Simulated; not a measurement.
# MgPd: energy along a strain

MgPd, Pm-3m, a = 3.160 Å (as given, not relaxed at this level: -0.5 GPa). The structure is a COD entry; whether it is the stable form wasn't checked. The program: r2SCAN, PAW, 500 eV, Γ-centred 16×16×16 mesh on 2 atoms, Gaussian smearing 0.15 eV; no spin polarisation. Cell vectors (Å): 3.160 0.000 0.000; 0.000 3.160 0.000; 0.000 0.000 3.160. The cell is strained by x per cent times the pattern (1 1 0 0 0 0) in the order xx yy zz yz xz xy (engineering shears), with fractional coordinates held. y is the free energy over the start, V0 = 15.777 Å³/atom. Points with a strain past 8.5 % were computed too (3) and aren't used here.

```
x (%) y (meV/atom)
-7.50             ?
-5.00         51.70
-2.50         10.52
 0.00          0.00
 2.50         14.25
 5.00         48.92
 7.50        100.70
```

Problem. Fit y = c1 x + c2 x² + c3 x³ to the other rows, get the stiffness along the pattern, and predict the missing energy.

Solution. Least squares on the rows shown. y = 0.93445 x + 2.0150 x² − 0.046830 x³. The clamped-ion stiffness p·C·p = 2 × 20.15 eV × 160.2 / 15.777 Å³ = 409 GPa (second derivative at the start, which stands under stress). At x = -7.50 the fit asked for gives 126.09 meV/atom. The run gave 130.24 meV/atom, so the fit is 4.15 meV/atom too low, 3.2 % of the span of the series, against an rms of 0.26 meV/atom on the fitted rows. The row lies outside the fitted range. With a term in x⁴ added, a fit to the same known rows predicts 130.61 meV/atom, so most of the miss is curvature that the known rows already hold.

Run times: 10 of the runs behind this (r2SCAN single point; inputs of 2 atoms) took 12 to 40 s of wall time each (median 23 s), on one thread of Arm Neoverse V2 or virtual AMD Turin (Zen 5). Launch command: `dft run input.yaml --threads 1 --pin off --max-ram 2560MiB --backend cpu --events-out ev --progress --plain --runs-dir out`. The hosts were shared, so the times are rough. The program was a development build.
